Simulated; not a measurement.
**Structures of CdI2: which is lowest?**

Plane-wave DFT with scalar-relativistic PAW potentials, cutoff 420 eV, Γ-centred meshes chosen by cell and gap, Gaussian smearing with energies taken to zero width. Every cell was relaxed (cell and atoms) in a run of its own, within the symmetry of its start. Functional: PBE.

Relaxed structures (starts from databases or built by putting these elements on another compound's sites):
A. P6_3/mmc, 6 atoms in the computed cell, a = 4.204 Å, c = 16.394 Å; sites (symmetry × multiplicity) Cd -6m2 × 2, I 3m. × 4; start: built
B. Fm-3m, 3 atoms in the computed cell, a = 7.653 Å; sites (symmetry × multiplicity) Cd m-3m × 4, I -43m × 8; start: built
C. P6_3mc, 6 atoms in the computed cell, a = 4.330 Å, c = 15.617 Å; sites (symmetry × multiplicity) Cd 3m. × 2, I 3m. × 2 + 3m. × 2; start: database

Rank them by energy. Could pressure change the order?

```csv
structure,group,E − E(lowest) (meV/atom),V (Å³/atom),gap on mesh (eV)
C,P6_3mc,0.0,42.27,2.45
A,P6_3/mmc,129,41.81,1.76
B,Fm-3m,396,37.36,0.00
```

C is lowest, 129 meV/atom under A. B is denser by 4.91 Å³/atom, so pressure favours it: ΔE/ΔV, with ΔE in eV and 1 eV/Å³ = 160.2 GPa, gives about 13 GPa for equal enthalpy if both cells were rigid, a rough figure since the two compress differently. Without a dispersion term the weakly bound lowest cell is too large, so ΔV and this pressure are artefacts in part: a slight pressure closes the gap between layers first. Other structures may lie lower than all of these, and vibrations aren't counted.

Spin-orbit coupling is left out, which matters for the bands of heavy elements. An odd mesh misses points on the zone edge, so a gap read on it can be too wide.

Time and hardware: 3 timed runs behind this (PBE cell relaxation; inputs of 3 to 6 atoms) took 15 to 45 s of wall time each, on 1 to 4 threads of Arm Neoverse N1 or Arm Neoverse V1 (where recorded). Launch command of the longest: `dft run input.yaml --threads 1 --pin off --max-ram 2560MiB --backend cpu --events-out ev --progress --plain --runs-dir out`. Some hosts were shared, so the times are rough. The program was a development build.
